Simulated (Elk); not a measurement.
**Momentum density of LaZn (Pm-3m)**

```xyz
2
Lattice="3.7500 0.0000 0.0000 0.0000 3.7500 0.0000 0.0000 0.0000 3.7500" Properties=species:S:1:pos:R:3 pbc="T T T"
La    1.8750    1.8750    1.8750
Zn    0.0000    0.0000    0.0000
```

Conventional cell: a = 3.750 Å, b = 3.750 Å, c = 3.750 Å, α = 90.00°, β = 90.00°, γ = 90.00°. La (atom 1) has 8 Zn at 3.25 Å as nearest neighbours. Zn (atom 2) is surrounded by 8 La at 3.25 Å.

Unless marked otherwise, the numbers come from LDA, all-electron APW+lo in Elk 11.2.3 with local patches, scalar-relativistic. k mesh 8×8×8, Fermi-Dirac smearing of 0.027 eV, RKmax 7.5. Cell and positions are as listed in the database, not relaxed. This phase needn't be the one found at ambient conditions.

The momentum density of the 29 electrons in bands (cores left out) is summed up to 8 bohr⁻¹ and integrated over planes: J(p) = ∬ ρ(p) d²p⊥, in electrons a cell per bohr⁻¹, impulse approximation, no correlation correction.

**Question.** What are the directional profiles (Cartesian directions)?

**Answer.** 

```
p (bohr⁻¹)  J[100]  J[110]  J[111]
      0.00  10.279  10.562  10.398
      0.25   9.860   9.751   9.767
      0.50   8.427   8.383   8.443
      0.75   6.220   6.356   6.234
      1.00   4.591   4.451   4.511
      1.25   3.434   3.487   3.500
      1.50   2.814   2.811   2.783
      1.75   2.348   2.335   2.320
      2.00   2.001   2.017   2.015
      2.25   1.742   1.738   1.741
      2.50   1.486   1.491   1.496
      2.75   1.262   1.268   1.279
      3.00   1.072   1.068   1.066
      3.25   0.890   0.890   0.878
      3.50   0.726   0.731   0.731
      3.75   0.599   0.598   0.603
      4.00   0.486   0.481   0.483
```

**Question.** How many electrons have |p| along the first direction under 4 bohr⁻¹?

**Answer.** Twice the area under J[100] is 26.43 (the cutoff trims the planes, and the coarse grid in p adds an error of a per cent or so) of 29; the rest lies at higher momentum, in the tails that orthogonality to the cores and any tightly bound shells give, or beyond the cutoff.

Caveats: this read-out of Elk was held against a second program or published values on a few crystals only; momentum cutoff trims the tails of tight shells; anisotropy of a metal carries mesh noise.

Time and hardware: the Elk run behind this (2 atoms in its input, one SCF iteration) took 85 s of wall time on one thread of Arm Neoverse V2. The command was `OMP_NUM_THREADS=1 elk`. The host was shared with other jobs.
